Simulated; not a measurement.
Method: DFT PBE, scalar-relativistic, plane waves, PAW. Settings: cutoff 420 eV, Γ-centred meshes spaced at most about 0.3 Å⁻¹, and about 0.25 Å⁻¹ or finer for metals (2π included), Gaussian smearing. Spin is collinear.

These are static total energies at zero pressure.

Question: Order these relaxed structures of MnGa4 by energy, lowest first, with the energy over the lowest of them.
A.
(parallel moments up to 4.2 μB)
```
CELL_PARAMETERS angstrom
6.03400 0.00000 0.00000
0.00000 6.03400 0.00000
0.00000 0.00000 2.83878
ATOMIC_POSITIONS crystal
Mn 0.00000 0.00000 0.00000
Ga 0.79802 0.50000 0.00000
Ga 0.20197 0.50000 0.00000
Ga 0.50000 0.79802 0.00000
Ga 0.50000 0.20197 0.00000
```

B.
(parallel moments up to 3.9 μB)
```
CELL_PARAMETERS angstrom
5.52288 0.00000 0.00000
-2.76144 4.78295 0.00000
0.00000 0.00000 4.91028
ATOMIC_POSITIONS crystal
Mn 0.00000 0.00000 0.00000
Ga 0.00000 0.00000 0.50000
Ga 0.50000 0.00000 0.50000
Ga 0.00000 0.50000 0.50000
Ga 0.50000 0.50000 0.50000
```

C.
(parallel moments up to 2.6 μB)
```
CELL_PARAMETERS angstrom
4.00662 0.00000 0.00000
-2.00331 3.46983 0.00000
0.00000 0.00000 7.32155
ATOMIC_POSITIONS crystal
Mn 0.00000 0.00000 0.00000
Ga 0.33333 0.66667 0.14207
Ga 0.66667 0.33333 0.85793
Ga 0.00000 0.00000 0.33474
Ga 0.00000 0.00000 0.66526
```

D.
(parallel moments up to 0.7 μB)
```
CELL_PARAMETERS angstrom
-2.79814 2.79814 2.79814
2.79814 -2.79814 2.79814
2.79814 2.79814 -2.79814
ATOMIC_POSITIONS crystal
Mn 0.00000 0.00000 0.00000
Ga 0.00000 0.00000 0.50000
Ga 0.00000 0.50000 0.00000
Ga 0.50000 0.00000 0.00000
Ga 0.50000 0.50000 0.50000
```

Answer: D (0 meV/atom), C (275 meV/atom), A (583 meV/atom), B (735 meV/atom). Forms: D Im-3m; C P-3m1; A P4/mmm; B P6/mmm. Counting all near atoms (those within 1.25 times the shortest distance at each site; a plus sign parts nearer from farther groups; a slash parts the counts of unlike sites): D has Mn 8, Ga 2+6; C has Mn 8, Ga 2+3/6+3; A has Mn 2+8, Ga 3+2; B has Mn 2, Ga 6/2+6. Origin: A, B and C, invented; D, reached from a Materials Project cell.

The magnetic state reached may not be the lowest. Cells relaxed within their symmetry can be saddle points. Some structure types and database cells were kept out of the candidates from the start, so a known form may be missing.
